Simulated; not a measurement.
The calculation used an electronic-structure code, DFT PBE, scalar-relativistic, plane waves, PAW. Cutoff 420 eV, Γ-centred meshes of about 0.25 Å⁻¹ or finer for metals and 0.3 Å⁻¹ for insulators (2π included), Gaussian smearing. No spin polarisation.

This relaxed NaAg2 cell comes from a structure search over trial cells.

```
CELL_PARAMETERS angstrom
0.00000 4.01054 4.01054
4.01054 0.00000 4.01054
4.01054 4.01054 0.00000
ATOMIC_POSITIONS crystal
Na 0.75000 0.75000 0.75000
Na 0.50000 0.50000 0.50000
Ag 0.12500 0.12500 0.12500
Ag 0.62500 0.12500 0.12500
Ag 0.12500 0.62500 0.12500
Ag 0.12500 0.12500 0.62500
```

Task: Is it a true minimum?

Result: As far as tested, yes. The phonons on a 2×2×2 q mesh of the computed 6-atom cell show no imaginary mode. (Phonon run: 8×8×8 k mesh, Gaussian smearing of 0.10 eV.) The optical modes at Γ run from 59 to 201 cm⁻¹. The cell is of the cubic Laves (C15) type. Na has 12 Ag at 3.33 Å and 4 Na at 3.47 Å; Ag is surrounded by 6 Ag at 2.84 Å and 6 Na at 3.33 Å. It has the structure into which a cell as deposited in COD relaxes. The phonon run warned that its eigensolver hadn't fully converged.

Phonons of metals hang on the k mesh and the smearing.

Wall-clock times, where recorded: PBE cell relaxation (3 runs, 6 atoms), 56 to 79 s each on one thread; PBE phonon run, 16 min on 3 threads. They ran on Arm Neoverse N1. This isn't a like-for-like benchmark. The hosts were shared, and the program was a development build.
